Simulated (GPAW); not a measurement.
Input of a GPAW 26.7.0 run:

Contents of run.py:

```python
from ase.eos import EquationOfState
from ase.io import Trajectory, read
from ase.units import GPa
from gpaw import GPAW, PW

atoms = read('POSCAR')

traj = Trajectory('eos.traj', 'w')
volumes, energies = [], []
for x in [0.94, 0.96, 0.98, 1.0, 1.02, 1.04, 1.06]:
    a = atoms.copy()
    a.set_cell(atoms.cell * x**(1 / 3), scale_atoms=True)
    calc = GPAW(mode=PW(600),
                xc={'name': 'optB88-vdW', 'backend': 'libvdwxc'},
                kpts={'size': (11, 11, 11), 'gamma': True},
                occupations={'name': 'fermi-dirac', 'width': 0.05},
                nbands=18,
                convergence={'density': 1e-05, 'energy': 1e-05},
                maxiter=150,
                legacy_gpaw=True,
                txt=f'eos-{x:.2f}.txt')
    a.calc = calc
    energies.append(a.get_potential_energy(force_consistent=True))
    volumes.append(a.get_volume())
    calc.write(f'eos-{x:.2f}.gpw')
    traj.write(a)
    print(f'{x:.2f} {volumes[-1]:10.4f} A^3 {energies[-1]:14.6f} eV', flush=True)

v0, e0, B = EquationOfState(volumes, energies, eos='birchmurnaghan').fit()
print(f'V0 = {v0:.4f} A^3, E0 = {e0:.6f} eV, B0 = {B / GPa:.2f} GPa')
```

POSCAR

```
Ag
1.0
    0.0000000000      2.0427500000      2.0427500000
    2.0427500000      0.0000000000      2.0427500000
    2.0427500000      2.0427500000      0.0000000000
Ag
1
Direct
    0.0000000000      0.0000000000      0.0000000000
```

Potentials or basis: GPAW PAW data sets (gpaw-data 1.2.1), pw.

Command:

```console
$ OMP_NUM_THREADS=1 python run.py
```

(1) What does it give for the bulk modulus?

(2) What does it give for the equilibrium volume?

## Answers

(1) 81 GPa (rough).

(2) 18.23 Å³/atom (rough: see the caveat).

Caveat: the fit is doubtful: noisy points or a state that changes with volume; the minimum lies near or beyond the end of the volumes run; the PAW data sets were made with another functional, which shifts forces and pressure a little.

The optB88-vdW equation of state behind this took 57 s (wall time) on one thread of Intel Xeon Platinum 8488C (Sapphire Rapids). The host was shared with other jobs, which can slow a run.
